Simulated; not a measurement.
# NbC (Niobocarbide) (Fm-3m): notebook

Runs on NbC (Niobocarbide). Level: PBE. Tasks: single point.

All numbers are computed with an electronic-structure code; they aren't measurements. Logs are shortened: lines on timing, memory, paths and dates and some standing lists are left out, and cuts for length are marked.

### 1 The structure

It takes space group Fm-3m (No. 225, cubic). Conventional cell: a = 4.469 Å, b = 4.469 Å, c = 4.469 Å, α = 90.00°, β = 90.00°, γ = 90.00°. Nb (site symmetry m-3m) has 6 C at 2.23 Å as nearest neighbours. Around C (site symmetry m-3m) lie 6 Nb at 2.23 Å.

### 2 Single point, PBE

The input, input.yaml:

```yaml
crystal:
  lattice:
    - [0.0, 2.23455, 2.23455]
    - [2.23455, 0.0, 2.23455]
    - [2.23455, 2.23455, 0.0]
  atoms:
    - { symbol: Nb, position: [0.0, 0.0, 0.0] }
    - { symbol: C, position: [0.5, 0.5, 0.5] }
hamiltonian:
  xc: pbe
  pseudopotentials: { kind: paw }
kpoints:
  mp_grid: { grid: [10, 10, 10] }
scf:
  occupations: { method: gaussian, width: 0.021 }
output:
  forces: true
  stress: true
  eigenvalues: true
```

Potentials or basis: built-in PAW.

The run is started by

```bash
> dft run input.yaml --threads 2 --pin off --max-ram 5632MiB --backend cpu --events-out ev --progress --plain --runs-dir out
```

The program printed:

```text
Warning: RAYON_NUM_THREADS=2 ignored (pool sized by the plan → 2); use --threads N
Engine: dft, x86_64-unknown-linux-gnu
Pseudopotentials: kind: paw
Pseudopotential: Nb, paw, valence charge 13, recommended cutoff 420 eV (normal), Nb.paw
Pseudopotential: C, paw, valence charge 4, recommended cutoff 420 eV (normal), C.paw
Functional definition: PBE
  parameter kappa = 0.804
  parameter beta = 0.06672455060314922
  exchange = pbe_x(kappa = kappa, mu = beta*pi^2/3)
  correlation = pbe_c(beta = beta)
Crystal: 2 atoms, lattice volume = 22.315 Å³
Basis set: ecut = 420 eV, 411 PW (Γ), exchange–correlation on 48×48×48 points (8 copies of the dense FFT grid, shifted against one another)
Bands: 13, of which v1, the nominal top of the filled ones, is band 9 counted from 1 (8 counted from 0)
Symmetry: 48 space group operations
Space group: Fm-3m (ITA 225), of the structure as read, at distance tolerance 2.8e-5 Å
k-points: 47 of 1000
Non-local potential: Nb, projectors of the file, l = 0: 3, l = 1: 2, l = 2: 2, l = 3: 1
Non-local potential: C, projectors of the file, l = 0: 2, l = 1: 2, l = 2: 1
PAW form: soft (Blöchl's): semilocal exchange-correlation on the pseudo side does not see the compensation charge
PAW one-centre angular grid: Nb, 590 points (default); XC on 64 Gauss nodes
PAW one-centre angular grid: C, 110 points (default); XC on 64 Gauss nodes
Initial density: superposition of atomic densities (neutral atoms: chi_scale 0, normalization atom), corrected by the library's trained network
Initial wavefunctions: pseudopotential atomic-orbital guess
Functional: x = pbe(κ = 0.804, μ = 0.2195149727645171), c = pbe(β = 0.06672455060314922)
SCF iter   1: F=—  HF=-4804.325372 eV  |F-HF|=—  |Δ(HF+E_count)|=         —  Δρ=4.61e-3  dr2=5.94e-3  ethr=1.77e-3  ⟨swp⟩=5.8  Hψ=3303  notcnv=0
preconditioner: auto → none  [insulator: Δε(μ)=0.313 eV  Ē_g=9.395 eV  σ=0.021 eV  W_gap=0.88  n_scr=8 (ndim 8)  ℏωp=23.6 eV  f_vac=0.000  D(μ)=1.39/eV (n_scr^D=14)  ε∞_Penn≈7.3]
SCF iter   2: F=—  HF=-4804.324282 eV  |F-HF|=—  |Δ(HF+E_count)|=   1.09e-3  Δρ=2.09e-3  dr2=1.19e-3  ethr=3.49e-5  ⟨swp⟩=2.1  Hψ=1161  notcnv=0  defer=22
SCF iter   3: F=—  HF=-4804.324065 eV  |F-HF|=—  |Δ(HF+E_count)|=   2.16e-4  Δρ=1.56e-4  dr2=4.46e-6  ethr=7.02e-6  ⟨swp⟩=2.1  Hψ=726  notcnv=0  defer=22
SCF iter   4: F=—  HF=-4804.324064 eV  |F-HF|=—  |Δ(HF+E_count)|=   1.16e-6  Δρ=3.81e-5  dr2=2.16e-7  ethr=2.62e-8  ⟨swp⟩=2.5  Hψ=945  notcnv=0  defer=22
iter 5 did not close the SCF: its close was put off for the readings that it lacked (scf_convergence_deferred on its scf_iter line)
SCF iter   5: F=-4804.324064 eV  HF=-4804.324064 eV  |F-HF|=6.77e-9  |Δ(HF+E_count)|=   5.89e-8  Δρ=1.07e-5  dr2=9.85e-9  ethr=1.27e-9  ⟨swp⟩=2.1  Hψ=940  notcnv=0  defer=22
SCF iter   6: F=-4804.324064 eV  HF=-4804.324064 eV  |F-HF|=4.24e-10  |Δ(HF+E_count)|=   1.01e-8  Δρ=1.90e-6  dr2=6.10e-10  ethr=5.80e-11  ⟨swp⟩=3.5  Hψ=2153  notcnv=0
SCF 1 converged in 6 iterations: F = -4804.324064 eV  dr2 = 6.10e-10
SCF converged after 6 iterations
Free energy (F): -4804.324064 eV
Harris-Foulkes:  -4804.324064 eV  (|F-HF|=4.24e-10)
Internal energy: -4804.323771 eV  (E = F + TS)
E sigma→0 (E₀):  -4804.323917 eV
Entropy (-TS):   -0.000293 eV (-0.147 meV/atom)
Fermi energy:    18.642428 eV
--- Per-component energies (eV) ---
  E_band       = -32.831676
  E_kinetic    = 484.752028
  E_local      = -700.306559  (includes V_loc(G=0)·N_el)
  E_nonlocal   = 143.776830
  E_hartree    = 213.106611
  E_xc         = -225.269253
  E_vxc        = -274.789825  (∫ρ·V_xc dr)
  E_paw        = -3171.333782  (= ΣΔE_a)
  E_vpaw       = -112.477606  (= ΣTr[D̂ρ^β])
  E_aug_tail   = 0.000013  (compensation charges beyond the density's cutoff)
  E_ewald      = -1549.049658
  E_smearing   = -0.000293  (= −TS)
  E_closure    = 0.000000  (closes the sum)
  Σ components = -4804.324064   (vs F -4804.324064, Δ=0.00e0)
--- Forces (eV/Å), atoms counted from 1 ---
  atom   1  Nb    -0.00000000    -0.00000000     0.00000000
  atom   2  C      0.00000000     0.00000000     0.00000000
  max |Σ_I F_I| component: 5.92e-31 eV/Å
--- Stress (GPa, compression-positive) ---
        3.166436       0.000000      -0.000000
       -0.000000       3.166436       0.000000
        0.000000       0.000000       3.166436
  P = ⅓ Tr σ = 3.1664 GPa (31.664 kbar)
--- Band table (eV; the first three rows and the last of 47) ---
  k-point 0: bands = ["-36.9342", "-12.6547", "-12.6547", "-12.6547", "5.3665", "17.4905", "17.4905", "17.4905", "18.5784", "18.5784", "18.5784", "19.1549", "19.1549"]
  k-point 1: bands = ["-36.9240", "-12.7402", "-12.6626", "-12.6626", "5.6176", "16.5163", "16.8765", "16.8765", "17.9855", "17.9855", "19.0782", "20.8598", "20.8598"]
  k-point 2: bands = ["-36.8973", "-12.9586", "-12.6833", "-12.6833", "6.3144", "14.9378", "15.5413", "15.5413", "18.5806", "18.5806", "19.6426", "23.0190", "23.0190"]
  k-point 46: bands = ["-36.7909", "-13.2400", "-13.1009", "-12.9569", "7.4144", "14.3761", "14.4131", "14.5270", "19.5638", "21.0265", "22.0415", "23.5584", "24.5386"]
```

Wall time 0.28 s (2 threads of AMD EPYC 9R45 (Zen 5), shared host); peak memory 0.34 GiB.

What came out:

```yaml
Free_energy: -4804.3241 eV
Pressure: 3.2 GPa
Band_gap_on_the_k_mesh: none (metal or under the smearing width)
```

### 3 Single point, PBE

input.yaml, as its differences from that of step 2:

```diff
@@ -14,3 +14,3 @@
 scf:
-  occupations: { method: gaussian, width: 0.021 }
+  occupations: { method: gaussian, width: 0.022 }
 output:
```

Potentials or basis: built-in PAW.

The run is started by

```bash
> dft run input.yaml --threads 2 --pin off --max-ram 5632MiB --backend cpu --events-out ev --progress --plain --runs-dir out
```

The program printed:

```text
Warning: RAYON_NUM_THREADS=2 ignored (pool sized by the plan → 2); use --threads N
Engine: dft, x86_64-unknown-linux-gnu
Pseudopotentials: kind: paw
Pseudopotential: Nb, paw, valence charge 13, recommended cutoff 420 eV (normal), Nb.paw
Pseudopotential: C, paw, valence charge 4, recommended cutoff 420 eV (normal), C.paw
Functional definition: PBE
  parameter kappa = 0.804
  parameter beta = 0.06672455060314922
  exchange = pbe_x(kappa = kappa, mu = beta*pi^2/3)
  correlation = pbe_c(beta = beta)
Crystal: 2 atoms, lattice volume = 22.315 Å³
Basis set: ecut = 420 eV, 411 PW (Γ), exchange–correlation on 48×48×48 points (8 copies of the dense FFT grid, shifted against one another)
Bands: 13, of which v1, the nominal top of the filled ones, is band 9 counted from 1 (8 counted from 0)
Symmetry: 48 space group operations
Space group: Fm-3m (ITA 225), of the structure as read, at distance tolerance 2.8e-5 Å
k-points: 47 of 1000
Non-local potential: Nb, projectors of the file, l = 0: 3, l = 1: 2, l = 2: 2, l = 3: 1
Non-local potential: C, projectors of the file, l = 0: 2, l = 1: 2, l = 2: 1
PAW form: soft (Blöchl's): semilocal exchange-correlation on the pseudo side does not see the compensation charge
PAW one-centre angular grid: Nb, 590 points (default); XC on 64 Gauss nodes
PAW one-centre angular grid: C, 110 points (default); XC on 64 Gauss nodes
Initial density: superposition of atomic densities (neutral atoms: chi_scale 0, normalization atom), corrected by the library's trained network
Initial wavefunctions: pseudopotential atomic-orbital guess
Functional: x = pbe(κ = 0.804, μ = 0.2195149727645171), c = pbe(β = 0.06672455060314922)
SCF iter   1: F=—  HF=-4804.325400 eV  |F-HF|=—  |Δ(HF+E_count)|=         —  Δρ=4.61e-3  dr2=5.94e-3  ethr=1.77e-3  ⟨swp⟩=5.8  Hψ=3296  notcnv=0
preconditioner: auto → none  [insulator: Δε(μ)=0.313 eV  Ē_g=9.395 eV  σ=0.022 eV  W_gap=0.88  n_scr=8 (ndim 8)  ℏωp=23.6 eV  f_vac=0.000  D(μ)=1.33/eV (n_scr^D=14)  ε∞_Penn≈7.3]
SCF iter   2: F=—  HF=-4804.324296 eV  |F-HF|=—  |Δ(HF+E_count)|=   1.10e-3  Δρ=2.09e-3  dr2=1.19e-3  ethr=3.50e-5  ⟨swp⟩=2.1  Hψ=1153  notcnv=0  defer=22
SCF iter   3: F=—  HF=-4804.324079 eV  |F-HF|=—  |Δ(HF+E_count)|=   2.17e-4  Δρ=1.57e-4  dr2=4.50e-6  ethr=7.02e-6  ⟨swp⟩=2.1  Hψ=719  notcnv=0  defer=22
SCF iter   4: F=—  HF=-4804.324078 eV  |F-HF|=—  |Δ(HF+E_count)|=   1.10e-6  Δρ=3.78e-5  dr2=2.12e-7  ethr=2.65e-8  ⟨swp⟩=2.5  Hψ=946  notcnv=0  defer=22
iter 5 did not close the SCF: its close was put off for the readings that it lacked (scf_convergence_deferred on its scf_iter line)
SCF iter   5: F=-4804.324078 eV  HF=-4804.324078 eV  |F-HF|=6.95e-9  |Δ(HF+E_count)|=   5.87e-8  Δρ=1.06e-5  dr2=9.48e-9  ethr=1.25e-9  ⟨swp⟩=2.1  Hψ=944  notcnv=0  defer=22
SCF iter   6: F=-4804.324078 eV  HF=-4804.324078 eV  |F-HF|=3.82e-10  |Δ(HF+E_count)|=   1.00e-8  Δρ=1.82e-6  dr2=5.56e-10  ethr=5.58e-11  ⟨swp⟩=3.5  Hψ=2134  notcnv=0
SCF 1 converged in 6 iterations: F = -4804.324078 eV  dr2 = 5.56e-10
SCF converged after 6 iterations
Free energy (F): -4804.324078 eV
Harris-Foulkes:  -4804.324078 eV  (|F-HF|=3.82e-10)
Internal energy: -4804.323771 eV  (E = F + TS)
E sigma→0 (E₀):  -4804.323924 eV
Entropy (-TS):   -0.000307 eV (-0.154 meV/atom)
Fermi energy:    18.643242 eV
--- Per-component energies (eV) ---
  E_band       = -32.831683
  E_kinetic    = 484.752033
  E_local      = -700.306561  (includes V_loc(G=0)·N_el)
  E_nonlocal   = 143.776831
  E_hartree    = 213.106608
  E_xc         = -225.269255
  E_vxc        = -274.789827  (∫ρ·V_xc dr)
  E_paw        = -3171.333783  (= ΣΔE_a)
  E_vpaw       = -112.477606  (= ΣTr[D̂ρ^β])
  E_aug_tail   = 0.000013  (compensation charges beyond the density's cutoff)
  E_ewald      = -1549.049658
  E_smearing   = -0.000307  (= −TS)
  E_closure    = 0.000000  (closes the sum)
  Σ components = -4804.324078   (vs F -4804.324078, Δ=0.00e0)
--- Forces (eV/Å), atoms counted from 1 ---
  atom   1  Nb    -0.00000000     0.00000000    -0.00000000
  atom   2  C      0.00000000     0.00000000     0.00000000
  max |Σ_I F_I| component: 2.63e-30 eV/Å
--- Stress (GPa, compression-positive) ---
        3.166430      -0.000000       0.000000
       -0.000000       3.166430       0.000000
        0.000000       0.000000       3.166430
  P = ⅓ Tr σ = 3.1664 GPa (31.664 kbar)
--- Band table (eV; the first three rows and the last of 47) ---
  k-point 0: bands = ["-36.9342", "-12.6547", "-12.6547", "-12.6547", "5.3665", "17.4905", "17.4905", "17.4905", "18.5784", "18.5784", "18.5784", "19.1549", "19.1549"]
  k-point 1: bands = ["-36.9240", "-12.7402", "-12.6626", "-12.6626", "5.6176", "16.5163", "16.8765", "16.8765", "17.9855", "17.9855", "19.0782", "20.8598", "20.8598"]
  k-point 2: bands = ["-36.8973", "-12.9586", "-12.6833", "-12.6833", "6.3144", "14.9378", "15.5413", "15.5413", "18.5806", "18.5806", "19.6426", "23.0190", "23.0190"]
  k-point 46: bands = ["-36.7909", "-13.2400", "-13.1009", "-12.9569", "7.4144", "14.3761", "14.4131", "14.5270", "19.5638", "21.0265", "22.0415", "23.5584", "24.5386"]
```

Run time: 0.28 s. Hardware: 2 threads of AMD EPYC 9R45 (Zen 5), shared host; peak memory 0.34 GiB.

What came out:

| Property | Result |
| --- | --- |
| Free energy | -4804.3241 eV |
| Pressure | 3.2 GPa |
| Band gap on the k mesh | none (metal or under the smearing width) |

### 4 Single point, PBE

input.yaml, as its differences from that of step 3:

```diff
@@ -14,3 +14,3 @@
 scf:
-  occupations: { method: gaussian, width: 0.022 }
+  occupations: { method: gaussian, width: 0.023 }
 output:
```

The run is started by

```bash
> dft run input.yaml --threads 2 --pin off --max-ram 5632MiB --backend cpu --events-out ev --progress --plain --runs-dir out
```

It took 0.29 s on 2 threads of AMD EPYC 9R45 (Zen 5), shared host; peak memory 0.34 GiB.

The run converged. Its results:

```
Free energy            : -4804.3241 eV
Pressure               : 3.2 GPa
Band gap on the k mesh : none (metal or under the smearing width)
```

Levels at points of the mesh, in eV from the Fermi level:
| k point | band 6 | band 7 | band 8 | band 9 | band 10 | band 11 | band 12 | band 13 |
| --- | --- | --- | --- | --- | --- | --- | --- | --- |
| (0.00, 0.00, 0.00) | -1.15 | -1.15 | -1.15 | -0.07 | -0.07 | -0.07 | 0.51 | 0.51 |
| (0.00, 0.00, -0.50) | -7.40 | -4.97 | -4.97 | 2.29 | 2.29 | 3.73 | 5.94 | 9.08 |
| (0.00, -0.50, -0.50) | -4.02 | -3.69 | -1.15 | -1.15 | 2.15 | 3.39 | 3.39 | 6.63 |

### 5 Single point, PBE

input.yaml, as its differences from that of step 4:

```diff
@@ -14,3 +14,3 @@
 scf:
-  occupations: { method: gaussian, width: 0.023 }
+  occupations: { method: gaussian, width: 0.024 }
 output:
@@ -19 +19,5 @@
   eigenvalues: true
+  write_density: true
+  write_potential: true
+  elf: true
+  volumetric_format: npy
```

The run is started by

```bash
> dft run input.yaml --threads 2 --pin off --max-ram 5632MiB --backend cpu --events-out ev --progress --plain --runs-dir out
```

Wall time 0.36 s (2 threads of AMD EPYC 9R45 (Zen 5), shared host); peak memory 0.34 GiB.

It converged, with:

```
Free energy            : -4804.3241 eV
Pressure               : 3.2 GPa
Band gap on the k mesh : none (metal or under the smearing width)
```

Levels at points of the mesh, in eV from the Fermi level:
```csv
k point,band 5,band 6,band 7,band 8,band 9,band 10,band 11,band 12,band 13
"(0.00, 0.00, 0.00)",-13.28,-1.15,-1.15,-1.15,-0.07,-0.07,-0.07,0.51,0.51
"(0.00, 0.00, -0.50)",-9.62,-7.40,-4.97,-4.97,2.29,2.29,3.73,5.94,9.08
"(0.00, -0.50, -0.50)",-11.95,-4.02,-3.69,-1.15,-1.15,2.14,3.39,3.39,6.63
```

### 6 Single point, PBE

input.yaml, as its differences from that of step 5:

```diff
@@ -14,3 +14,3 @@
 scf:
-  occupations: { method: gaussian, width: 0.024 }
+  occupations: { method: gaussian, width: 0.025 }
 output:
@@ -19,5 +19 @@
   eigenvalues: true
-  write_density: true
-  write_potential: true
-  elf: true
-  volumetric_format: npy
```

Potentials or basis: built-in PAW.

The run is started by

```bash
> dft run input.yaml --threads 2 --pin off --max-ram 5632MiB --backend cpu --events-out ev --progress --plain --runs-dir out
```

It took 0.28 s on 2 threads of AMD EPYC 9R45 (Zen 5), shared host; peak memory 0.34 GiB.

It converged, with:

```
Free energy            : -4804.3241 eV
Pressure               : 3.2 GPa
Band gap on the k mesh : none (metal or under the smearing width)
```

Levels at points of the mesh, in eV from the Fermi level:
```tsv
k point	band 6	band 7	band 8	band 9	band 10	band 11	band 12	band 13
(0.00, 0.00, 0.00)	-1.16	-1.16	-1.16	-0.07	-0.07	-0.07	0.51	0.51
(0.00, 0.00, -0.50)	-7.40	-4.97	-4.97	2.29	2.29	3.72	5.93	9.08
(0.00, -0.50, -0.50)	-4.02	-3.69	-1.16	-1.16	2.14	3.39	3.39	6.63
```

### 7 Summary

```tsv
smearing	gap on the mesh (eV)	pressure (GPa)
gaussian 0.021 eV	none	3.2
gaussian 0.022 eV	none	3.2
gaussian 0.023 eV	none	3.2
gaussian 0.024 eV	none	3.2
gaussian 0.025 eV	none	3.2
```

Alike in all rows: task single point; level PBE; potentials or basis built-in PAW; no spin polarisation; cell as given; k mesh 10 × 10 × 10; cutoff (eV) 420.

Every run on the cell as given and a fine mesh finds a metal.

Absolute energies hang on the potentials; compare differences alone.
